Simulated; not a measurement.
TiAu:

```
CELL_PARAMETERS angstrom
4.61507 0.00000 0.00000
0.00000 2.95519 0.00000
0.00000 0.00000 4.94751
ATOMIC_POSITIONS crystal
Au 0.75000 0.50000 0.67589
Au 0.25000 0.50000 0.32411
Ti 0.75000 0.00000 0.17981
Ti 0.25000 0.00000 0.82019
```

The cell is a database's computed one.

Base run:

- Program: an electronic-structure code
- Functional: PBE
- Potentials or basis: built-in PAW
- Cutoff: 420 eV (not typed: the program's choice for these potentials)
- k mesh: 5 × 7 × 5
- Occupations: fermi-dirac, width 0.05 eV
- Spin: spin-orbit coupling, no magnetisation

Its results: band gap on the k mesh none (metal or under the smearing width); pressure -0.1 GPa; largest force 0.305 eV/Å.

Problem. The run is repeated on the same cell with these changes: functional from PBE to LDA. What comes out?

Solution. Band gap on the k mesh none (metal or under the smearing width); pressure -11.1 GPa; largest force 0.362 eV/Å.

LDA binds more tightly than PBE, so the same cell stands under less pressure.

Caveats: the PAW data sets come from PBE, with cores solved anew for the run's functional, which leaves a small shift of forces and pressure (some runs).

Wall-clock times with 4 atoms in the input: PBE band structure with spin-orbit coupling, 84 s; LDA band structure with spin-orbit coupling, 85 s. They ran on 2 threads of Intel Xeon Platinum 8259CL (Skylake/Cascade Lake). The times give a sense of scale, and aren't a controlled comparison. The hosts were shared, so the times are rough. The program was a development build.
